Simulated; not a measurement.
A 2-atom cell of RbCl from a published structure, relaxed with r2SCAN, was run under altered settings. All numbers are computed, without spin polarisation but where a row says otherwise.

```
CELL_PARAMETERS angstrom
3.93246 0.00000 0.00000
0.00000 3.93246 0.00000
0.00000 0.00000 3.93246
ATOMIC_POSITIONS crystal
Rb 0.00000 0.00000 0.00000
Cl 0.50000 0.50000 0.50000
```

The base run's other keys:
```yaml
kpoints:
  mp_grid: { grid: [4, 4, 4] }
hamiltonian:
  xc: hse06
scf:
  occupations: { method: fixed }
  n_extra_bands: 4
```

It takes 10 iterations with 1213 plane waves at 420 eV and 10 k points, and leaves a mean stress of +0.56 GPa. The gap over this mesh is 6.323 eV. It ran on 4 threads of Intel(R) Xeon(R) Platinum 8488C (Sapphire Rapids) (shared host).

Outcomes, with energy and stress as changes against the base:
```csv
setting,outcome,ΔF (meV/atom),Δ mean stress (GPa),gap on the mesh (eV),iterations,wall time
"PBE hybrid, exx coeff 0.35, omega 0.1 1/Å",converged,–,-0.2,7.369,10,4.9 s
hamiltonian.xc: wpbeh,converged,–,-0.2,6.257,9,4.1 s
"PBE hybrid, exx coeff 0.1, omega 0.2078 1/Å",converged,–,+0.3,5.513,9,4.1 s
"PBE hybrid, exx coeff 1.5, unscreened",refused,–,–,–,–,0.02 s
hamiltonian.pseudopotentials: nc (cutoff then 789 eV),converged,–,+0.1,6.372,11,7.4 s
scf.occupations: methfessel_paxton 0.05,converged,0.0,0.0,6.323,10,4.6 s
```
A dash marks a value that wasn't obtained or can't be compared. Stress is positive in compression. The base took 4.7 s.

- PBE hybrid, exx coeff 0.35, omega 0.1 1/Å. That is 35 % exact exchange, screened with ω = 0.1 1/Å, against HSE06's 25 % screened at 0.208 1/Å. The mean stress moves by -0.2 GPa and the gap on the mesh by +1.046 eV (to 7.369). Totals of different functionals aren't comparable. The program warns that on this mesh the truncation of the exchange isn't bounded, so part of the change can be an error of the mesh.
- hamiltonian.xc: wpbeh. The mean stress moves by -0.2 GPa and the gap on the mesh by -0.066 eV (to 6.257). It's another functional on the same cell, so totals aren't comparable.
- PBE hybrid, exx coeff 0.1, omega 0.2078 1/Å. That is 10 % exact exchange, screened with ω = 0.2078 1/Å, against HSE06's 25 % screened at 0.208 1/Å. The mean stress moves by +0.3 GPa and the gap on the mesh by -0.811 eV (to 5.513). Totals of different functionals aren't comparable.
- PBE hybrid, exx coeff 1.5, unscreened. It is rejected at once. Error: invalid value for `hamiltonian.xc.exx.coeff`: must be finite and in (0, 1]; got 1.5
- hamiltonian.pseudopotentials: nc. Another set of potentials replaces the default one; the cutoff becomes 789 eV and the cell holds 16 electrons (base 16). The mean stress moves by +0.1 GPa and the gap on the mesh by +0.049 eV (to 6.372). Totals and absolute levels hang on the potentials; gap and stress can be compared.

Within 1 meV an atom, 0.1 GPa and 0.005 eV of the base stay: scf.occupations: methfessel_paxton 0.05.

The program warns that its thresholds are loose for a hybrid's stress.

The meshes of the hybrids are coarse, so their gaps aren't converged to the digits shown.
